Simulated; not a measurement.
³³S NMR of the central transition in Rb2WS4

Cell: a structure deposited in the COD.

Space group Pnma (No. 62); a = 9.6254, b = 7.0218, c = 12.3761 Å.

| site | Wyckoff | site symmetry | x | y | z |
| --- | --- | --- | --- | --- | --- |
| Rb1 | 4c | .m. | 0.4606 | 0.2500 | 0.1675 |
| Rb5 | 4c | .m. | 0.6591 | 0.2500 | 0.6093 |
| W | 4c | .m. | 0.2472 | 0.2500 | 0.5723 |
| S13 | 4c | .m. | 0.2873 | 0.2500 | 0.3996 |
| S17 | 8d | 1 | 0.3437 | 0.9980 | 0.6441 |
| S25 | 4c | .m. | 0.0225 | 0.2500 | 0.6070 |

One atom of each set is listed.

Level of theory: DFT, PBE, plane waves and PAW, scalar-relativistic, 420 eV cutoff, Γ-centred 3×4×3 k-points, Fermi–Dirac smearing 0.02 eV.

³³S has I = 3/2 and Q = -69.40 mb (Pyykkö 2018); at 7.05 T its Larmor frequency is ν₀ = 23.1 MHz. Only the quadrupole interaction is simulated: positions count from each site's isotropic chemical shift, and shift anisotropy, dipolar and J coupling are left out, though they dominate static lines narrower than about 10 kHz.

Problem. What does the ³³S spectrum (static powder) show for each site?

Solution. 

```
site                              first shell  C_Q (MHz)     η  P_Q (MHz)  δ_QIS (ppm)  breadth (kHz)
 S13  1 W at 2.17 Å; also 2 Rb at 3.25–3.32 Å     -0.504  0.28      0.510        -12.2           1.79
 S17                            1 W at 2.19 Å      0.375  0.55      0.393        -7.28           1.19
 S25                            1 W at 2.21 Å      -1.31  0.08       1.31        -80.2           10.3
```

δ_QIS = −(ν_Q²/30ν₀²)[I(I+1) − 3/4](1 + η²/3) × 10⁶ ppm with ν_Q = 3|C_Q|/[2I(2I−1)]; it falls as 1/B₀² in ppm, and the breadth as 1/B₀ in kHz.

At S25 V_zz points along its bond to W (within 1°).

The largest force is 0.7 eV/Å, so the atoms aren't at the calculated equilibrium and relaxing them would move these values. Without spin–orbit coupling the gradients at and beside W can be off by some per cent, at some sites by more.

Cost: the run behind this (28 atoms in its input) took 2 min (wall time) on one thread of Intel Xeon Platinum 8259CL (Skylake/Cascade Lake). The command was `dft run input.yaml --threads 1 --pin off --max-ram 3072MiB --backend cpu --events-out ev --progress --plain --runs-dir out`. The host was shared, so the time is rough. The program was a development build.
